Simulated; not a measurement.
# YTlS₂: levels along high-symmetry lines

```yaml
crystal:
  lattice:
    - [2.00991, 1.16042, 7.48822]
    - [-2.00991, 1.16042, 7.48822]
    - [0.00000, -2.32085, 7.48822]
  atoms:
    - { symbol: Y, position: [0.00000, 0.00000, 0.00000] }
    - { symbol: Tl, position: [0.50000, 0.50000, 0.50000] }
    - { symbol: S, position: [0.73287, 0.73287, 0.73287] }
    - { symbol: S, position: [0.26713, 0.26713, 0.26713] }
```

Atoms are numbered in the order listed.

Structure from Materials Project entry mp-1066131 (possibly hypothetical), not relaxed further.

Spin–orbit coupling is left out, though it moves levels of the heavy atoms by tenths of an eV or more.

These are results of an electronic-structure code, DFT, r2SCAN, all-electron LAPW, scalar-relativistic, not measurements.

Numerical set-up: a Γ-centred 7×7×7 k mesh, Fermi–Dirac smearing of 0.01 eV, basis error target 1 meV/atom, no spin polarisation.

Points in fractions of the reciprocal vectors of this cell: Γ (0, 0, 0), T (0.5, 0.5, 0.5), H2 (0.817, 0.183, 0.5), H0 (0.5, -0.183, 0.183), L (0.5, 0, 0), S0 (0.341, -0.341, 0), S2 (0.659, 0, 0.341), F (0.5, 0, 0.5). The path joins them by straight lines in the order Γ–T–H2–H0–L–Γ–S0–S2–F; legs that retrace an earlier one aren't tabulated. Energies are in eV from the top of the valence band.

Task: Metal or insulator at this level of theory?

Result: An insulator or semiconductor: gap 1.79 eV, indirect from T (0.5, 0.5, 0.5) to F (0.5, 0, 0.5).

Task: Tabulate bands 41 to 48, counted from the lowest band of the run, along the path.

Result: 
| k (1/Å) | point | band 41 | band 42 | band 43 | band 44 | band 45 | band 46 | band 47 | band 48 |
| --- | --- | --- | --- | --- | --- | --- | --- | --- | --- |
| 0.00 | Γ | -2.64 | -2.10 | -2.02 | -1.17 | -1.17 | 2.95 | 2.95 | 3.39 |
| 0.06 |  | -2.65 | -2.45 | -1.66 | -1.16 | -1.16 | 2.95 | 2.95 | 3.37 |
| 0.12 |  | -2.65 | -2.65 | -1.27 | -1.15 | -1.15 | 2.94 | 2.94 | 3.32 |
| 0.18 |  | -2.66 | -2.66 | -1.14 | -1.14 | -0.90 | 2.94 | 2.94 | 3.25 |
| 0.24 |  | -2.67 | -2.67 | -1.12 | -1.12 | -0.55 | 2.93 | 2.93 | 3.16 |
| 0.30 |  | -2.67 | -2.67 | -1.11 | -1.11 | -0.27 | 2.92 | 2.92 | 3.08 |
| 0.36 |  | -2.68 | -2.68 | -1.10 | -1.10 | -0.07 | 2.92 | 2.92 | 3.02 |
| 0.42 | T | -2.68 | -2.68 | -1.10 | -1.10 | 0.00 | 2.92 | 2.92 | 2.99 |
| 0.56 |  | -2.66 | -2.64 | -1.38 | -1.18 | -0.12 | 2.89 | 2.98 | 3.27 |
| 0.70 |  | -2.62 | -2.52 | -1.99 | -1.44 | -0.46 | 2.88 | 3.06 | 3.76 |
| 0.84 |  | -2.78 | -2.41 | -2.34 | -1.83 | -0.89 | 2.94 | 3.02 | 3.80 |
| 0.99 |  | -2.97 | -2.44 | -2.29 | -2.12 | -1.31 | 2.83 | 2.88 | 3.60 |
| 1.13 |  | -2.86 | -2.68 | -2.43 | -1.95 | -1.66 | 2.48 | 2.59 | 3.63 |
| 1.27 |  | -3.00 | -2.90 | -2.40 | -1.99 | -1.82 | 2.33 | 2.38 | 3.75 |
| 1.41 | H2 | -3.31 | -2.87 | -2.45 | -2.17 | -1.85 | 2.30 | 2.58 | 3.87 |
| 1.45 |  | -3.35 | -2.85 | -2.47 | -2.16 | -1.86 | 2.30 | 2.61 | 3.83 |
| 1.50 |  | -3.40 | -2.82 | -2.52 | -2.13 | -1.88 | 2.31 | 2.64 | 3.79 |
| 1.54 |  | -3.46 | -2.79 | -2.55 | -2.11 | -1.90 | 2.31 | 2.66 | 3.76 |
| 1.58 |  | -3.46 | -2.79 | -2.55 | -2.11 | -1.90 | 2.31 | 2.66 | 3.76 |
| 1.62 |  | -3.40 | -2.82 | -2.52 | -2.13 | -1.88 | 2.31 | 2.64 | 3.79 |
| 1.66 |  | -3.35 | -2.85 | -2.47 | -2.16 | -1.86 | 2.30 | 2.61 | 3.83 |
| 1.70 | H0 | -3.31 | -2.87 | -2.45 | -2.17 | -1.85 | 2.30 | 2.58 | 3.87 |
| 1.79 |  | -3.45 | -2.80 | -2.51 | -2.24 | -1.84 | 2.31 | 2.88 | 3.55 |
| 1.87 |  | -3.25 | -2.75 | -2.55 | -2.30 | -1.74 | 2.32 | 3.19 | 3.25 |
| 1.95 |  | -3.12 | -2.73 | -2.49 | -2.38 | -1.54 | 2.32 | 2.86 | 3.64 |
| 2.03 |  | -3.10 | -2.73 | -2.46 | -2.29 | -1.31 | 2.29 | 2.56 | 3.96 |
| 2.11 |  | -3.13 | -2.73 | -2.54 | -2.04 | -1.09 | 2.26 | 2.31 | 4.10 |
| 2.19 |  | -3.17 | -2.72 | -2.59 | -1.84 | -0.95 | 2.13 | 2.24 | 4.10 |
| 2.28 | L | -3.18 | -2.71 | -2.61 | -1.77 | -0.89 | 2.06 | 2.23 | 4.04 |
| 2.41 |  | -3.09 | -2.71 | -2.60 | -1.76 | -0.94 | 2.10 | 2.41 | 4.13 |
| 2.54 |  | -3.17 | -2.57 | -2.37 | -1.74 | -1.07 | 2.21 | 2.83 | 4.17 |
| 2.67 |  | -3.27 | -2.55 | -1.83 | -1.66 | -1.22 | 2.37 | 3.27 | 3.97 |
| 2.80 |  | -2.96 | -2.56 | -1.53 | -1.48 | -1.29 | 2.57 | 3.38 | 3.65 |
| 2.93 |  | -2.60 | -2.53 | -1.60 | -1.36 | -1.16 | 2.77 | 3.31 | 3.49 |
| 3.06 |  | -2.63 | -2.23 | -1.81 | -1.22 | -1.17 | 2.91 | 3.05 | 3.47 |
| 3.19 | Γ | -2.64 | -2.10 | -2.02 | -1.17 | -1.17 | 2.95 | 2.95 | 3.39 |
| 3.34 |  | -2.63 | -2.27 | -1.75 | -1.24 | -1.18 | 2.92 | 3.05 | 3.52 |
| 3.49 |  | -2.81 | -2.49 | -1.56 | -1.37 | -1.19 | 2.92 | 3.12 | 3.45 |
| 3.65 |  | -3.24 | -2.48 | -1.81 | -1.42 | -1.26 | 2.95 | 3.09 | 3.28 |
| 3.80 |  | -3.48 | -2.59 | -2.11 | -1.71 | -1.45 | 2.82 | 3.09 | 3.11 |
| 3.95 |  | -3.36 | -2.91 | -2.30 | -2.10 | -1.63 | 2.61 | 3.15 | 3.33 |
| 4.10 |  | -3.32 | -2.95 | -2.49 | -2.27 | -1.77 | 2.40 | 3.22 | 3.36 |
| 4.26 | S0 | -3.48 | -2.78 | -2.56 | -2.11 | -1.90 | 2.31 | 2.66 | 3.76 |
| 4.30 |  | -3.45 | -2.79 | -2.55 | -2.13 | -1.89 | 2.31 | 2.68 | 3.75 |
| 4.34 |  | -3.42 | -2.81 | -2.51 | -2.17 | -1.87 | 2.31 | 2.70 | 3.74 |
| 4.38 |  | -3.40 | -2.83 | -2.48 | -2.20 | -1.86 | 2.30 | 2.71 | 3.73 |
| 4.42 |  | -3.40 | -2.83 | -2.48 | -2.20 | -1.86 | 2.30 | 2.71 | 3.73 |
| 4.46 |  | -3.42 | -2.81 | -2.51 | -2.17 | -1.87 | 2.31 | 2.70 | 3.74 |
| 4.50 |  | -3.45 | -2.79 | -2.55 | -2.13 | -1.89 | 2.31 | 2.68 | 3.75 |
| 4.54 | S2 | -3.48 | -2.78 | -2.56 | -2.11 | -1.90 | 2.31 | 2.66 | 3.76 |
| 4.61 |  | -3.41 | -2.87 | -2.44 | -2.04 | -1.95 | 2.36 | 2.42 | 3.96 |
| 4.68 |  | -3.27 | -2.91 | -2.37 | -2.00 | -1.98 | 2.21 | 2.43 | 3.94 |
| 4.75 |  | -3.09 | -2.90 | -2.33 | -2.01 | -2.00 | 2.05 | 2.45 | 3.91 |
| 4.82 |  | -2.91 | -2.83 | -2.32 | -2.06 | -2.01 | 1.93 | 2.36 | 4.05 |
| 4.89 |  | -2.77 | -2.72 | -2.31 | -2.15 | -2.01 | 1.85 | 2.21 | 4.29 |
| 4.96 |  | -2.69 | -2.59 | -2.29 | -2.29 | -1.99 | 1.80 | 2.08 | 4.52 |
| 5.03 | F | -2.67 | -2.46 | -2.42 | -2.29 | -1.98 | 1.79 | 2.03 | 4.62 |

Cost: the run behind this (4 atoms in its input) needed 76 s of wall time on one thread of Intel Xeon Platinum 8259CL (Skylake/Cascade Lake). Launch command: `dft run input.yaml --threads 1 --pin off --max-ram 4096MiB --backend cpu --events-out ev --progress --plain --runs-dir out`. The host was shared, so the time is rough. The program was a development build.
